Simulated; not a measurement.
# Co2Ge (P6_3/mmc): relaxation of cell and atoms with PBEsol

Aim: the relaxation of cell and atoms of Co2Ge with PBEsol.

All numbers are computed with an electronic-structure code; they aren't measurements. Logs are shortened: lines on timing, memory, paths and dates and some standing lists are left out, and cuts for length are marked.

### 1 Starting point

Symmetry: P6_3/mmc, No. 194, hexagonal system. The conventional cell has a = 4.005 Å, b = 4.005 Å, c = 5.015 Å, α = 90.00°, β = 90.00°, γ = 120.00°. Around Ge (site symmetry -6m2) lie 11 Co at 2.31 to 2.63 Å. Co (site symmetry -6m2) has 5 Ge at 2.31 to 2.51 Å and 6 Co at 2.63 Å as nearest neighbours. Around Co (site symmetry -3m) lie 8 Co at 2.51 to 2.63 Å and 6 Ge at 2.63 Å.

The cell is a database's computed one.

### 2 Relaxation of cell and atoms, PBEsol, collinear spin, ferromagnetic start

input.yaml reads:

```yaml
crystal:
  lattice:
    - [4.0052799007, 0.0, 0.0]
    - [-2.0026399504, 3.4686741433, 0.0]
    - [0.0, 0.0, 5.015049]
  atoms:
    - { symbol: Ge, position: [0.6666666667, 0.3333333333, 0.75] }
    - { symbol: Ge, position: [0.3333333333, 0.6666666667, 0.25] }
    - { symbol: Co, position: [0.3333333333, 0.6666666667, 0.75], spin: 2.0 }
    - { symbol: Co, position: [0.0, 0.0, 0.0], spin: 2.0 }
    - { symbol: Co, position: [0.0, 0.0, 0.5], spin: 2.0 }
    - { symbol: Co, position: [0.6666666667, 0.3333333333, 0.25], spin: 2.0 }
hamiltonian:
  xc: pbesol
  pseudopotentials: { kind: paw }
magnetization:
  spin_polarized: true
kpoints:
  mp_grid: { grid: [8, 8, 6] }
scf:
  occupations: { method: fermi_dirac, width: 0.05 }
output:
  forces: true
  stress: true
  eigenvalues: true
relax:
  f_tol: 0.01
  max_steps: 40
  cell: { stress_tol: 0.05 }
```

Potentials or basis: built-in PAW.

Command:

```console
> dft run input.yaml --threads 2 --pin off --max-ram 5632MiB --backend cpu --events-out ev --progress --plain --runs-dir out
```

What it wrote:

```text
Warning: RAYON_NUM_THREADS=2 ignored (pool sized by the plan → 2); use --threads N
Engine: dft, x86_64-unknown-linux-gnu
Pseudopotentials: kind: paw
Pseudopotential: Ge, paw, valence charge 14, recommended cutoff 420 eV (normal), Ge.paw
Pseudopotential: Co, paw, valence charge 17, recommended cutoff 420 eV (normal), Co.paw
Functional definition: PBEsol
  exchange = pbesol_x
  correlation = pbesol_c
Crystal: 6 atoms, lattice volume = 69.674 Å³
Basis set: ecut = 420 eV, 1385 PW (Γ), exchange–correlation on 54×54×72 points (8 copies of the dense FFT grid, shifted against one another)
Bands: 63, of which v1, the nominal top of the filled ones, is band 48 counted from 1 (47 counted from 0)
Symmetry: 24 space group operations
Space group: P63/mmc (ITA 194), of the structure as read, at distance tolerance 4.1e-5 Å
Magnetic group: BNS 194.263 (UNI 1493), of the structure as read, at distance tolerance 4.1e-5 Å
k-points: 40 of 384
Non-local potential: Ge, projectors of the file, l = 0: 2, l = 1: 2, l = 2: 3, l = 3: 1
Non-local potential: Co, projectors of the file, l = 0: 3, l = 1: 2, l = 2: 3, l = 3: 1
PAW form: soft (Blöchl's): semilocal exchange-correlation on the pseudo side does not see the compensation charge
PAW frozen core: Ge, regenerated for the run's functional, and the local potential with it (the file was generated under x = pbe(κ = 0.804, μ = 0.2195149727645171), c = pbe(β = 0.06672455060314922))
PAW frozen core: Co, regenerated for the run's functional, and the local potential with it (the file was generated under x = pbe(κ = 0.804, μ = 0.2195149727645171), c = pbe(β = 0.06672455060314922))
PAW one-centre angular grid: Ge, 590 points (default); XC on 64 Gauss nodes
PAW one-centre angular grid: Co, 590 points (default); XC on 64 Gauss nodes
Initial density: superposition of atomic densities (chi_scale 0.1, normalization cell)
Starting moments: Σ|m| = 8 μB on 4 of 6 sites
Initial wavefunctions: pseudopotential atomic-orbital guess
Functional: x = pbesol(κ = 0.804, μ = 0.12345679012345678), c = pbesol(β = 0.046)
SCF iter   1: F=—  HF=-28874.579160 eV  |F-HF|=—  |Δ(HF+E_count)|=         —  Δρ=6.30e-2 (↑6.30e-2 ↓3.56e-2)  dr2=2.98e0  dr2_m=4.50e-1  M=6.030 μB ∫|m|=6.767 μB  β_m=0.30  ethr=3.10e-3  ⟨swp⟩=5.8  Hψ=16396  notcnv=0  defer=15
Mixer restart at iter 1: flushing history
preconditioner: auto → Kerker (q_TF=auto, 2.878 Å⁻¹)  [metal: Δε(μ)=0.007 eV  Ē_g=15.228 eV  σ=0.050 eV  W_gap=0.04  n_scr=22 (ndim 8)  ℏωp=35.6 eV  f_vac=0.000  D(μ)=11.05/eV (n_scr^D=182)]
spin=Collinear: Kerker preconditioning applied to the charge; magnetization (m = ρ↑ − ρ↓) channel mixes plain (no charge-response kernel on spin).
SCF iter   2: F=—  HF=-28874.352707 eV  |F-HF|=—  |Δ(HF+E_count)|=   2.26e-1  Δρ=3.02e-2 (↑2.81e-2 ↓3.02e-2)  dr2=4.39e-1  dr2_m=4.42e-1  M=5.701 μB ∫|m|=6.450 μB  β_m=0.37  ethr=3.10e-3  ⟨swp⟩=2.5  Hψ=7342  notcnv=0  defer=432
SCF iter   3: F=—  HF=-28876.403921 eV  |F-HF|=—  |Δ(HF+E_count)|=    2.05e0  Δρ=3.52e-2 (↑1.93e-2 ↓3.52e-2)  dr2=5.57e-1  dr2_m=4.00e-1  M=5.473 μB ∫|m|=6.159 μB  β_m=0.33  ethr=4.57e-4  ⟨swp⟩=2.4  Hψ=6606  notcnv=0  defer=432
SCF iter   4: F=—  HF=-28878.418089 eV  |F-HF|=—  |Δ(HF+E_count)|=    2.01e0  Δρ=3.17e-2 (↑1.88e-2 ↓3.17e-2)  dr2=3.69e-1  dr2_m=3.73e-1  M=4.961 μB ∫|m|=5.606 μB  β_m=0.21  ethr=4.57e-4  ⟨swp⟩=2.2  Hψ=7393  notcnv=0  defer=432
SCF iter   5: F=—  HF=-28879.096014 eV  |F-HF|=—  |Δ(HF+E_count)|=   6.78e-1  Δρ=2.71e-2 (↑2.71e-2 ↓1.74e-2)  dr2=1.16e-1  dr2_m=2.89e-1  M=4.574 μB ∫|m|=5.192 μB  β_m=0.70  ethr=3.84e-4  ⟨swp⟩=2.1  Hψ=7761  notcnv=0  defer=486
SCF iter   6: F=—  HF=-28880.094575 eV  |F-HF|=—  |Δ(HF+E_count)|=         —  Δρ=7.14e-2 (↑7.14e-2 ↓4.75e-2)  dr2=2.55e-1  dr2_m=2.22e0  M=1.947 μB ∫|m|=2.365 μB  β_m=1.00  ethr=1.21e-4  ⟨swp⟩=3.0  Hψ=10024  notcnv=0  defer=486
Mixer restart at iter 6: flushing history
SCF iter   7: F=—  HF=-28879.942486 eV  |F-HF|=—  |Δ(HF+E_count)|=   1.52e-1  Δρ=2.57e-2 (↑1.65e-2 ↓2.57e-2)  dr2=6.60e-1  dr2_m=1.44e-2  M=1.891 μB ∫|m|=2.210 μB  β_m=0.92  ethr=5.21e-5  ⟨swp⟩=3.0  Hψ=11451  notcnv=0  defer=496
SCF iter   8: F=—  HF=-28880.286091 eV  |F-HF|=—  |Δ(HF+E_count)|=   3.44e-1  Δρ=6.13e-2 (↑6.13e-2 ↓1.50e-2)  dr2=1.83e0  dr2_m=4.51e-1  M=1.154 μB ∫|m|=1.409 μB  β_m=0.46  ethr=5.21e-5  ⟨swp⟩=3.2  Hψ=12044  notcnv=0  defer=496  recentre
SCF iter   9: F=—  HF=-28879.827399 eV  |F-HF|=—  |Δ(HF+E_count)|=   4.59e-1  Δρ=1.55e-2 (↑2.04e-3 ↓1.55e-2)  dr2=8.81e-2  dr2_m=4.25e-2  M=1.621 μB ∫|m|=1.898 μB  β_m=0.24  ethr=5.21e-5  ⟨swp⟩=3.5  Hψ=12286  notcnv=0  defer=502
SCF iter  10: F=—  HF=-28879.819179 eV  |F-HF|=—  |Δ(HF+E_count)|=   8.22e-3  Δρ=1.25e-2 (↑8.43e-3 ↓1.25e-2)  dr2=1.45e-2  dr2_m=6.58e-2  M=1.326 μB ∫|m|=1.564 μB  β_m=0.13  ethr=5.21e-5  ⟨swp⟩=2.0  Hψ=8049  notcnv=0  defer=502
[... 112 lines left out ...]
Spin contamination: 0.0000 ħ² per cell (⟨S²⟩ above its minimum at these occupations)
Per-site moments (μB) at R_I (Å): [(1.636866075791075e-8, 0.9402079291292287), (1.6368660356813003e-8, 0.9402079291292287), (-3.40055380244006e-7, 0.9402079291292287), (-5.27727631452923e-7, 1.0172131785538883), (-5.277276314625793e-7, 1.0172131785538883), (-3.4005537996921e-7, 0.9402079291292287)]
Free energy (F): -28879.917916 eV
Harris-Foulkes:  -28879.917916 eV  (|F-HF|=0.00e0)
Internal energy: -28879.866572 eV  (E = F + TS)
E sigma→0 (E₀):  -28879.892244 eV
Entropy (-TS):   -0.051344 eV (-8.557 meV/atom)
Fermi energy:    18.742229 eV
--- Per-component energies (eV) ---
  E_band       = -960.238545
  E_kinetic    = 2056.354385
  E_local      = -15001.851391  (includes V_loc(G=0)·N_el)
  E_nonlocal   = 2684.502234
  E_hartree    = 6429.186904
  E_xc         = -786.169773
  E_vxc        = -954.678499  (∫ρ·V_xc dr)
  E_paw        = -9904.195817  (= ΣΔE_a)
  E_vpaw       = -2602.939738  (= ΣTr[D̂ρ^β])
  E_aug_tail   = 0.000813  (compensation charges beyond the density's cutoff)
  E_ewald      = -14360.283476
  E_core_change = 2.589549  (= ΣΔE_core)
  E_smearing   = -0.051344  (= −TS)
  E_closure    = -0.000000  (closes the sum)
  Σ components = -28879.917916   (vs F -28879.917916, Δ=0.00e0)
--- Forces (eV/Å), atoms counted from 1 ---
  atom   1  Ge     0.00000000     0.00000000     0.00000000
  atom   2  Ge    -0.00000000    -0.00000000    -0.00000000
  atom   3  Co     0.00000000     0.00000000     0.00000000
  atom   4  Co     0.00000000     0.00000000    -0.00000000
  atom   5  Co     0.00000000    -0.00000000     0.00000000
  atom   6  Co    -0.00000000    -0.00000000    -0.00000000
  max |Σ_I F_I| component: 6.48e-17 eV/Å
--- Stress (GPa, compression-positive) ---
       -0.031400       0.000000       0.000000
        0.000000      -0.031400      -0.000000
        0.000000      -0.000000      -0.025187
  P = ⅓ Tr σ = -0.0293 GPa (-0.293 kbar)
--- Band table (eV; the first three rows and the last of 80) ---
  k-point 0 ↑: bands = ["-75.5705", "-75.5496", "-75.5358", "-75.5343", "-39.2234", "-39.0630", "-39.0520", "-39.0423", "-39.0423", "-39.0131", "-39.0131", "-39.0067", "-38.9168", "-38.9168", "-38.9044", "-38.9044", "-5.6950", "-5.6857", "-5.6632", "-5.6632", "-5.6260", "-5.6260", "-5.6250", "-5.6250", "-5.6231", "-5.6231", "5.8469", "10.0628", "12.6390", "14.0577", "14.0577", "15.4212", "15.4212", "15.4639", "15.7460", "15.7460", "16.0937", "16.0937", "17.5750", "17.5750", "17.7617", "18.2720", "18.2720", "18.3593", "18.3593", "18.5797", "19.0558", "19.0558", "19.7812", "21.7325", "22.2941", "22.4950", "22.4950", "22.5660", "22.5660", "23.9634", "23.9634", "24.1001", "28.1533", "28.1533", "29.1036", "29.7934", "29.7934"]
  k-point 1 ↑: bands = ["-75.5692", "-75.5510", "-75.5358", "-75.5344", "-39.2106", "-39.0679", "-39.0511", "-39.0405", "-39.0405", "-39.0157", "-39.0152", "-39.0152", "-38.9158", "-38.9158", "-38.9051", "-38.9051", "-5.6929", "-5.6849", "-5.6616", "-5.6616", "-5.6324", "-5.6324", "-5.6238", "-5.6238", "-5.6191", "-5.6191", "6.0184", "9.4611", "13.1529", "14.0990", "14.0990", "15.1436", "15.1436", "15.5156", "15.9535", "15.9535", "16.1050", "16.1050", "17.6093", "17.6839", "17.6839", "18.2701", "18.2701", "18.3589", "18.3589", "18.5031", "18.9704", "18.9704", "20.0876", "21.8031", "21.8195", "22.5432", "22.5432", "22.7437", "22.7437", "23.7909", "23.7909", "24.7018", "26.9899", "26.9899", "28.4752", "29.8884", "30.9121"]
  k-point 2 ↑: bands = ["-75.5652", "-75.5548", "-75.5355", "-75.5348", "-39.1759", "-39.0887", "-39.0484", "-39.0354", "-39.0354", "-39.0328", "-39.0209", "-39.0209", "-38.9132", "-38.9132", "-38.9071", "-38.9071", "-5.6884", "-5.6838", "-5.6570", "-5.6570", "-5.6413", "-5.6413", "-5.6211", "-5.6211", "-5.6172", "-5.6172", "6.5235", "8.3676", "14.0583", "14.2274", "14.2274", "14.7667", "14.7667", "15.4644", "16.1308", "16.1308", "16.1398", "16.1398", "17.3946", "17.9618", "17.9618", "18.1242", "18.2700", "18.2700", "18.3609", "18.3609", "18.7342", "18.7342", "20.7443", "21.2911", "22.4248", "22.6927", "22.6927", "23.1503", "23.1503", "23.5541", "23.5541", "25.3326", "25.5175", "25.5175", "27.5338", "27.5911", "32.2994"]
  k-point 39 ↓: bands = ["-75.5505", "-75.5505", "-75.5445", "-75.5445", "-39.1387", "-39.1387", "-39.0687", "-39.0687", "-39.0258", "-39.0258", "-38.9993", "-38.9993", "-38.9260", "-38.9260", "-38.8934", "-38.8934", "-5.6809", "-5.6809", "-5.6462", "-5.6462", "-5.6406", "-5.6406", "-5.6307", "-5.6307", "-5.6254", "-5.6254", "9.2639", "9.2639", "12.2884", "12.2884", "13.6551", "13.6551", "15.3806", "15.3806", "16.4127", "16.4127", "16.5445", "16.5445", "16.9366", "16.9366", "17.3871", "17.3871", "17.9684", "17.9684", "18.2005", "18.2005", "18.3166", "18.3166", "18.6692", "18.6692", "19.5366", "19.5366", "24.6924", "24.6924", "26.1225", "26.1225", "27.0898", "27.0898", "28.7233", "28.7233", "29.6849", "29.6849", "30.1201"]
--- Relaxed structure (4 steps of the walk, 4 accepted, 1 SCFs on fresh bases) ---
  F+E_penalty+E_count = -28879.91791553 eV   max|allowed force component| = 1.681e-16 eV/Å   (the final SCF, on the basis selected at the relaxed cell)
  cell:  # Å, volume = 66.5687 Å³
    - [3.9478494616507693, 2.8453440978208966e-11, -4.3741428013559426e-34]
    - [-1.9739247308500263, 3.41893792409206, 2.1870714007052737e-34]
    - [-7.041735952475945e-34, 0.0, 4.931942683897641]
  atoms:
    - { symbol: Ge, position: [0.6666666666666669, 0.33333333333333337, 0.7500000000000002] }
    - { symbol: Ge, position: [0.3333333333333334, 0.6666666666666667, 0.25000000000000006] }
    - { symbol: Co, position: [0.3333333333333334, 0.6666666666666667, 0.7500000000000002] }
    - { symbol: Co, position: [-1.5730954728535766e-34, 1.6965519672844683e-35, -2.0721808339116644e-35] }
    - { symbol: Co, position: [2.603592167668104e-35, 7.711599850676279e-35, 0.5000000000000001] }
    - { symbol: Co, position: [0.6666666666666669, 0.33333333333333337, 0.25000000000000006] }
```

Wall time 78 s (2 threads of AMD EPYC 7R43 (Zen 3), shared host); peak memory 0.63 GiB.

Results:

```
Free energy                            : -28879.9179 eV
Relaxed volume                         : 11.09 Å³/atom
Relaxed cell                           : a = 3.948 Å, b = 3.948 Å, c = 4.932 Å, α = 90.00°, β = 90.00°, γ = 120.00°
Space group after relaxing (to 0.05 Å) : P6_3/mmc (No. 194)
Energy gained by relaxing              : 16.0 meV/atom
Ionic steps                            : 5
Pressure after relaxing                : 0.0 GPa
Band gap on the k mesh                 : none (metal or under the smearing width)
Net moment                             : 0.00 μB per cell
Absolute moment                        : 0.00 μB per cell
```

Step by step:
| step | energy change (eV) | largest force (eV/Å) | volume (Å³) |
| --- | --- | --- | --- |
| 1 | 0.0000 | 0.0000 | 69.67 |
| 2 | -0.0876 | 0.0000 | 67.52 |
| 3 | -0.0979 | 0.0000 | 66.49 |
| 4 | -0.0979 | 0.0000 | 66.57 |
| 5 | -0.0959 | 0.0000 | 66.57 |

Final structure:
```yaml
crystal:
  lattice:
    - [3.94785, 0.00000, 0.00000]
    - [-1.97392, 3.41894, 0.00000]
    - [0.00000, 0.00000, 4.93194]
  atoms:
    - { symbol: Ge, position: [0.66667, 0.33333, 0.75000] }
    - { symbol: Ge, position: [0.33333, 0.66667, 0.25000] }
    - { symbol: Co, position: [0.33333, 0.66667, 0.75000] }
    - { symbol: Co, position: [0.00000, 0.00000, 0.00000] }
    - { symbol: Co, position: [0.00000, 0.00000, 0.50000] }
    - { symbol: Co, position: [0.66667, 0.33333, 0.25000] }
```

Levels at points of the mesh, in eV from the Fermi level:
Spin up:
```csv
k point,band 46,band 47,band 48,band 49,band 50,band 51
"(0.00, 0.00, 0.00)",-0.16,0.31,0.31,1.04,2.99,3.55
"(0.00, 0.00, -0.50)",-0.30,-0.30,-0.30,2.29,2.29,4.21
"(0.00, -0.50, 0.00)",-0.49,-0.47,-0.32,-0.16,0.24,0.35
"(0.00, -0.50, -0.50)",-0.75,-0.38,-0.38,0.01,0.01,1.85
```
Spin down:
| k point | band 45 | band 46 | band 47 | band 48 | band 49 | band 50 | band 51 | band 52 |
| --- | --- | --- | --- | --- | --- | --- | --- | --- |
| (0.00, 0.00, 0.00) | -0.38 | -0.16 | 0.31 | 0.31 | 1.04 | 2.99 | 3.55 | 3.75 |
| (0.00, 0.00, -0.50) | -0.30 | -0.30 | -0.30 | -0.30 | 2.29 | 2.29 | 4.21 | 4.21 |
| (0.00, -0.50, 0.00) | -0.61 | -0.49 | -0.47 | -0.32 | -0.16 | 0.24 | 0.35 | 1.78 |
| (0.00, -0.50, -0.50) | -0.75 | -0.75 | -0.38 | -0.38 | 0.01 | 0.01 | 1.85 | 1.85 |

Caveat: the starting moments collapsed, and a magnetic state may lie lower; the plane-wave basis is chosen anew once the cell has moved, so the energies of steps on either side of that aren't comparable; the PAW data sets come from PBE, with cores solved anew for the run's functional, which leaves a small shift of forces and pressure; the starting moments weren't kept.
